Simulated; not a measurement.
All numbers below come from an electronic-structure code, DFT PBE, scalar-relativistic, plane waves, PAW. Settings: cutoff 420 eV, Γ-centred meshes spaced at most about 0.3 Å⁻¹, and about 0.25 Å⁻¹ or finer for metals (2π included), Gaussian smearing. Spin is collinear in cells that carry moments; the others ran without spin or lost their moments.

Temperature and zero-point effects are left out.

Task: Which of these relaxed structures of Mn3C is the lowest in energy?
1.
(no moments)
```cif
data_structure
_symmetry_space_group_name_H-M 'Ama2'
_symmetry_Int_Tables_number 40
_cell_length_a 4.6220
_cell_length_b 8.2913
_cell_length_c 4.0176
_cell_angle_alpha 90.000
_cell_angle_beta 90.000
_cell_angle_gamma 90.000
_cell_volume 153.96
loop_
_atom_site_label
_atom_site_type_symbol
_atom_site_symmetry_multiplicity
_atom_site_Wyckoff_symbol
_atom_site_fract_x
_atom_site_fract_y
_atom_site_fract_z
_atom_site_occupancy
Mn1 Mn 4 a 0.00000 0.00000 0.47840 1
Mn2 Mn 4 b 0.25000 0.28789 0.40047 1
Mn3 Mn 4 b 0.25000 0.09061 0.95815 1
C1 C 4 b 0.75000 0.19007 0.41298 1
```

2.
(parallel moments up to 1.6 μB, with smaller opposite ones on C)
```cif
data_structure
_symmetry_space_group_name_H-M 'Pm-3m'
_symmetry_Int_Tables_number 221
_cell_length_a 3.3866
_cell_length_b 3.3866
_cell_length_c 3.3866
_cell_angle_alpha 90.000
_cell_angle_beta 90.000
_cell_angle_gamma 90.000
_cell_volume 38.84
loop_
_atom_site_label
_atom_site_type_symbol
_atom_site_symmetry_multiplicity
_atom_site_Wyckoff_symbol
_atom_site_fract_x
_atom_site_fract_y
_atom_site_fract_z
_atom_site_occupancy
Mn1 Mn 3 c 0.00000 0.50000 0.50000 1
C1 C 1 a 0.00000 0.00000 0.00000 1
```

3.
(opposed, unequal moments (Mn +2.2, Mn -0.7, C +0.2 μB))
```cif
data_structure
_symmetry_space_group_name_H-M 'Fm-3m'
_symmetry_Int_Tables_number 225
_cell_length_a 5.3322
_cell_length_b 5.3322
_cell_length_c 5.3322
_cell_angle_alpha 90.000
_cell_angle_beta 90.000
_cell_angle_gamma 90.000
_cell_volume 151.60
loop_
_atom_site_label
_atom_site_type_symbol
_atom_site_symmetry_multiplicity
_atom_site_Wyckoff_symbol
_atom_site_fract_x
_atom_site_fract_y
_atom_site_fract_z
_atom_site_occupancy
Mn1 Mn 4 b 0.50000 0.00000 0.00000 1
Mn2 Mn 8 c 0.25000 0.25000 0.75000 1
C1 C 4 a 0.00000 0.00000 0.00000 1
```

Result: 1. The next of these, cell 3, lies 0.36 eV/atom higher. Forms: cell 1 Ama2; cell 3 BiF3 (D0_3) type, Fm-3m; cell 2 Cu3Au (L1_2) type, Pm-3m. Counting Mn atoms around C (those within 1.25 times the shortest such distance or 1.15 times the sum of covalent radii; a plus sign parts nearer from farther groups): cell 1 has C 5+2; cell 3 has C 8+6; cell 2 has C 12. All come from invented guesses. The lowest form computed isn't among them: it has space group Pnma (No. 62), 9.1 Å³/atom, is reached from a Materials Project cell and lies 0.38 eV/atom below the best shown. Even the lowest of the cells shown lies +0.32 eV/atom against the elements.

Another magnetic order may lie lower. Cells relaxed within their symmetry can be saddle points. Some candidate types were left out of the draw beforehand, so a known form may be missing.
